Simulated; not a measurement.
**Fe2B: single point with PBEsol**

Crystal: Fe2B.

```
Fe B
1.0
    -2.54950    2.54950    2.12000
     2.54950   -2.54950    2.12000
     2.54950    2.54950   -2.12000
Fe B
4 2
Direct
  0.66700 0.83300 0.50000
  0.83300 0.33300 0.16600
  0.33300 0.16700 0.50000
  0.16700 0.66700 0.83400
  0.25000 0.25000 0.00000
  0.75000 0.75000 0.00000
```

```yaml
Program: an electronic-structure code
Task: single point
Functional: PBEsol
Potentials_or_basis: built-in PAW
Cutoff: "420 eV (not typed: the program's choice for these potentials)"
k_mesh: 8 × 8 × 8
Occupations: fermi-dirac, width 0.05 eV
Spin: no spin polarisation
```

* Pressure: -27.4 GPa
* Largest force: 0.233 eV/Å
* Band gap on the k mesh: none (metal or under the smearing width)

Forces on the atoms (eV/Å):
```
Fe   0.165 -0.165  0.000
Fe   0.165  0.165  0.000
Fe  -0.165  0.165  0.000
Fe  -0.165 -0.165  0.000
B    0.000  0.000  0.000
B    0.000  0.000  0.000
```

Stress tensor (GPa, compression positive):
```
-29.38   0.00   0.00
  0.00 -29.38   0.00
  0.00   0.00 -23.38
```

Levels at points of the mesh, in eV from the Fermi level:
```csv
k point,band 33,band 34,band 35,band 36,band 37,band 38
"(0.00, 0.00, 0.00)",-0.81,-0.41,0.03,0.03,0.31,1.37
"(0.00, 0.00, -0.50)",-0.82,-0.61,0.08,0.27,0.46,0.50
"(0.00, -0.50, 0.00)",-0.12,-0.12,0.07,0.07,0.20,0.20
"(-0.50, -0.50, -0.50)",-0.75,-0.75,-0.10,0.16,0.16,0.51
```

It took 2 s on 2 threads of Intel(R) Xeon(R) 6975P-C (Granite Rapids) (shared host), peak memory 0.45 GiB.

Caveat: the PAW data sets come from PBE, with cores solved anew for the run's functional, which leaves a small shift of forces and pressure. Spin polarisation is off, so any magnetic state and its effect on volume and gap are missing.
